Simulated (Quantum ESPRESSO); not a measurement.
# NbRu (P4/mmm) in Quantum ESPRESSO: phonons and electron-phonon coupling with PBEsol

Aim: the phonons and electron-phonon coupling of NbRu with PBEsol.

All numbers are computed with Quantum ESPRESSO 7.5; they aren't measurements. Logs are shortened: lines on timing, memory, paths and dates and some standing lists are left out, and cuts for length are marked.

## 1. Starting point

It takes space group P4/mmm (No. 123, tetragonal). Conventional cell: a = 3.000 Å, b = 3.000 Å, c = 3.380 Å, α = 90.00°, β = 90.00°, γ = 90.00°. Ru (site symmetry 4/mmm) is surrounded by 8 Nb at 2.71 Å and 4 Ru at 3.00 Å. Around Nb (site symmetry 4/mmm) lie 8 Ru at 2.71 Å and 4 Nb at 3.00 Å.

(Continued in part 2 of 2.)

The Quantum ESPRESSO run behind this (2 atoms in its input) took 26 min (wall time) on one thread of Arm Neoverse V1. The host was shared with other jobs.
